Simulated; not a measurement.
## S-33 NMR of the central transition in Cs2WS4

Cell: a Materials Project structure (computed, not necessarily an observed phase), taken as it stands.

```cif
data_Cs2WS4
_symmetry_space_group_name_H-M 'Pnma'
_symmetry_Int_Tables_number 62
_cell_length_a 10.2241
_cell_length_b 7.3281
_cell_length_c 12.9699
_cell_angle_alpha 90.000
_cell_angle_beta 90.000
_cell_angle_gamma 90.000
loop_
_atom_site_label
_atom_site_type_symbol
_atom_site_symmetry_multiplicity
_atom_site_Wyckoff_symbol
_atom_site_fract_x
_atom_site_fract_y
_atom_site_fract_z
Cs1 Cs 4 c 0.3446 0.2500 0.6039
Cs5 Cs 4 c 0.0353 0.2500 0.3281
W W 4 c 0.2535 0.2500 0.9236
S13 S 8 d 0.8340 0.9933 0.1463
S21 S 4 c 0.4659 0.2500 0.8962
S25 S 4 c 0.2883 0.7500 0.5896
```

One atom of each set is listed.

Level of theory: DFT, PBE, plane waves and PAW, scalar-relativistic, 420 eV cutoff, Γ-centred 3×4×3 k-points, Fermi–Dirac smearing 0.02 eV.

S-33 has I = 3/2 and Q = -69.40 mb (Pyykkö 2018); at 35.2 T its Larmor frequency is ν₀ = 115.2 MHz. Only the quadrupole interaction is simulated: positions count from each site's isotropic chemical shift, and J coupling is left out, as are shift anisotropy and dipolar coupling, which fast spinning averages.

Task: Give C_Q, η, the quadrupolar product P_Q = |C_Q|(1 + η²/3)^½, the second-order isotropic shift and the breadth of the pattern (fast magic-angle spinning) for each S site.

Result: 

| site | first shell | C_Q (MHz) | η | P_Q (MHz) | δ_QIS (ppm) | breadth (kHz) |
| --- | --- | --- | --- | --- | --- | --- |
| S13 | 1 W at 2.19 Å | -0.526 | 0.68 | 0.565 | -0.603 | 0.160 |
| S21 | 1 W at 2.20 Å | -1.04 | 0.28 | 1.05 | -2.08 | 0.548 |
| S25 | 1 W at 2.20 Å | -1.27 | 0.21 | 1.28 | -3.08 | 0.802 |

δ_QIS = −(ν_Q²/30ν₀²)[I(I+1) − 3/4](1 + η²/3) × 10⁶ ppm with ν_Q = 3|C_Q|/[2I(2I−1)]; it falls as 1/B₀² in ppm, and the breadth as 1/B₀ in kHz.

At S21 and S25 V_zz points along its bond to W (within 10°) in each case.

The largest force is 0.3 eV/Å, so the atoms aren't at the calculated equilibrium and relaxing them would move these values. Without spin–orbit coupling the gradients at and beside W can be off by some per cent, at some sites by more.

Hardware: 1 thread of Intel Xeon 6975P-C (Granite Rapids) (x86_64; 32 cores open to the job, memory cap 3.0 GiB, no GPU), a shared host with a load of 0.4 a core. Wall time 99 s, CPU time 100 s, peak memory 2.1 GiB.
